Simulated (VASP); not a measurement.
ZrSeS under changes of volume

One of the cells (22.286 Å³/atom); the others are scaled copies at fixed shape and fractional positions:

```
Zr Se S
1.0
     3.64722    0.00000    0.00000
    -1.82361    3.15859    0.00000
     0.00000    0.00000    5.80359
Zr Se S
1 1 1
Direct
  0.00000 0.00000 0.01348
  0.66667 0.33333 0.73192
  0.33333 0.66667 0.25460
```

The cell comes from a database or a generator and needn't be the stable form of this composition.

```yaml
Program: VASP 6.6.1
Functional: LDA
Potentials_or_basis: VASP PAW LDA potentials, release 64 (Zr_sv, Se, S)
Cutoff: 520 eV
k_mesh: 8 × 8 × 4
Occupations: gaussian, width 0.02 eV
Spin: no spin polarisation
```

```tsv
volume (Å³/atom)	energy over the lowest point (meV/atom)	pressure (GPa)	gap on the mesh (eV)	largest force (eV/Å)
21.395	?	?	?	?
21.840	3.09	2.1	0.20	0.224
22.286	0.00	0.0	0.24	0.015
22.732	2.47	-1.9	0.27	0.236
23.177	9.94	-3.6	0.30	0.442
```

Problem. What does the run at 21.395 Å³/atom give?

Solution. Energy over the lowest point 12.29 meV/atom; pressure 4.4 GPa; gap on the mesh 0.16 eV; largest force 0.479 eV/Å.

Worked out: A Birch-Murnaghan fit of order 2 (a polynomial in V^(-2/3)) to the other rows has its minimum at 22.30 Å³/atom with B0 = V·E''(V) = 99 GPa at fixed shape and positions, which overstates the stiffness. It gives 12.29 meV/atom at 21.395 Å³/atom, against the run's 12.29, and -dE/dV = 4.5 GPa, against 4.4. A straight line through the other rows of the gap, of slope 1.67 eV per unit of ln V, extrapolates to 0.17 eV, against the run's 0.16.

Energies are extrapolated to zero smearing.

A mesh can miss the band edges. Spin-orbit coupling on Se, Zr is left out.

Timing: 4 timed runs behind this (LDA equation of state; inputs of 3 atoms) needed 28 to 32 s of wall time each, on one MPI rank of Intel Xeon Platinum 8259CL (Skylake/Cascade Lake). Launch command: `mpirun -np 1 vasp_std > vasp.out`. The hosts were shared with other jobs, which can slow a run.
